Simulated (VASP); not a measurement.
Crystal: RbAu.

```
Rb Au
1.0
     4.19523    0.00000    0.00000
     0.00000    4.19523    0.00000
     0.00000    0.00000    4.19523
Rb Au
1 1
Direct
  0.50000 0.50000 0.50000
  0.00000 0.00000 0.00000
```

| Item | Value |
| --- | --- |
| Program | VASP 6.6.1 |
| Task | relaxation of cell and atoms |
| Functional | LDA |
| Potentials or basis | VASP PAW LDA potentials, release 64 (Rb_sv, Au) |
| Cutoff | 600 eV |
| k mesh | 10 × 10 × 10 |
| Occupations | gaussian, width 0.01 eV |
| Spin | no spin polarisation |

At the start: pressure -2.8 GPa; volume 36.92 Å³/atom.

How do energy, volume and symmetry change on relaxing?

Over 5 steps the energy falls by 75.2 meV/atom and the volume is 29.90 Å³/atom (-19.0 %); space group Pm-3m (No. 221, to 0.05 Å).

The path:
```csv
step,energy change (eV),largest force (eV/Å),pressure (GPa),volume (Å³)
1,0.0000,0.0000,-2.77,73.84
2,-0.0991,0.0000,-1.93,67.23
3,-0.1481,0.0000,-0.48,61.19
4,-0.1502,0.0000,0.12,59.47
5,-0.1503,0.0000,-0.02,59.81
```

Final structure:
```xyz
2
Lattice="3.9107 0.0000 0.0000 0.0000 3.9107 0.0000 0.0000 0.0000 3.9107" Properties=species:S:1:pos:R:3 pbc="T T T"
Rb    1.9553    1.9553    1.9553
Au    0.0000    0.0000    0.0000
```

Caveat: the volume moved by over 15 % at a fixed basis, so the end points are rough.

The LDA cell relaxation behind this (2 atoms in its input) took 4.6 min (wall time) on one MPI rank of Intel Xeon Platinum 8375C (Ice Lake). Command: `mpirun -np 1 vasp_std > vasp.out`. The host was shared with other jobs.
